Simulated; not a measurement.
AlGaN2: the effect of functional

AlGaN2:

```
Ga Al N
1.0
     3.08108    0.00000    0.00000
    -1.54054    2.66829    0.00000
     0.00000    0.00000    4.99285
Ga Al N
1 1 2
Direct
  0.66667 0.33333 0.49717
  0.00000 0.00000 0.99926
  0.00000 0.00000 0.62816
  0.66667 0.33333 0.11180
```

The cell comes from a database or a generator and needn't be the stable form of this composition.

The cell isn't the ideal one: volume scaled by 0.94.

Alike in all runs:

```yaml
Program: an electronic-structure code
Task: single point
Potentials_or_basis: built-in PAW
k_mesh: 10 × 10 × 5
Occupations: fermi-dirac, width 0.05 eV
Spin: no spin polarisation
```

**Question.** One run gave: gap on the mesh 3.85 eV; pressure 13.8 GPa; largest force 0.06 eV/Å. Which functional did it use?
A. LDA
B. PBEsol
C. r2SCAN

**Answer.** C.

| functional | cutoff | gap on the mesh (eV) | pressure (GPa) | largest force (eV/Å) |
| --- | --- | --- | --- | --- |
| r2SCAN | 500 eV (not typed: the program's choice for these potentials) | 3.85 | 13.8 | 0.06 |
| LDA | 420 eV (not typed: the program's choice for these potentials) | 3.35 | 8.2 | 0.17 |
| PBEsol | 420 eV (not typed: the program's choice for these potentials) | 3.27 | 13.9 | 0.12 |

Caveats: odd divisions of the mesh miss points on the zone boundary, where band edges often lie, so the gap on the mesh can be too wide; the PAW data sets come from PBE, with cores solved anew for the run's functional, which leaves a small shift of forces and pressure.

Wall times with 4 atoms in the input: LDA single point, 2.4 s; PBEsol single point, 3.4 s; r2SCAN single point, 5.5 s. They ran on one thread of Intel Xeon at 2.3 GHz. Launch command: `dft run input.yaml --threads 1 --pin off --max-ram 3584MiB --backend cpu --events-out ev --progress --plain --runs-dir out`. The times give a sense of scale, and aren't a controlled comparison. The hosts were shared with other jobs. The program was a development build.
